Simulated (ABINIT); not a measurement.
Runs of ABINIT 10.8.3 (patched build) on CaF2 (Fluorite). The structure is cubic, space group Fm-3m (No. 225). The conventional cell has a = 5.462 Å, b = 5.462 Å, c = 5.462 Å, α = 90.00°, β = 90.00°, γ = 90.00°. Around Ca (site symmetry m-3m) lie 8 F at 2.37 Å. F (site symmetry -43m) is surrounded by 4 Ca at 2.37 Å. 

```csv
task,level,potentials or basis,cutoff (eV),fine-grid cutoff,gap on the mesh (eV),pressure (GPa),V0 of scaled cells (Å³/atom),B0 (GPa)
band structure,PBEsol,PseudoDojo NC SR PBEsol v0.4.1 standard,1143,-,7.14,-2.1,-,-
band structure,SOGGA,JTH PAW PBE v2.0,626,1224.51 eV,7.09,-2.2,-,-
band structure,PBEsol,PseudoDojo NC SR PBEsol v0.4 stringent,1143,-,7.14,-2.1,-,-
band structure,rPW86PBE,JTH PAW PBE v2.0,626,1224.51 eV,(a),2.8,-,-
equation of state,revPBE+D3(BJ),JTH PAW PBE v2.0,626,1224.51 eV,-,-,(b),74
equation of state,revPBE+D3,JTH PAW PBE v2.0,626,1224.51 eV,-,-,(c),65
```

Alike in all rows: no spin polarisation; cell as given; k mesh 8 × 8 × 8; smearing fermi-dirac 0.05 eV.

Task: Estimate the missing entries.

Result: (a) 7.16; (b) 13.89; (c) 14.22.

Caveats: the PAW data sets were made with another functional, which shifts forces and pressure a little (some runs); pressures at fixed basis lie under the slope of the energies (some runs).

Runs at the PBE level aren't shown here.

Wall time of the runs with 3 atoms in the input: rPW86PBE band structure, 56 s; SOGGA band structure, 60 s; revPBE+D3 equation of state, 2.1 min; revPBE+D3(BJ) equation of state, 2.1 min; PBEsol band structure (2 runs), 2.7 to 3 min each. They ran on one thread of Arm Neoverse V2. Launch command: `abinit run.abi > log 2>&1`. This isn't a like-for-like benchmark. The hosts were shared with other jobs.
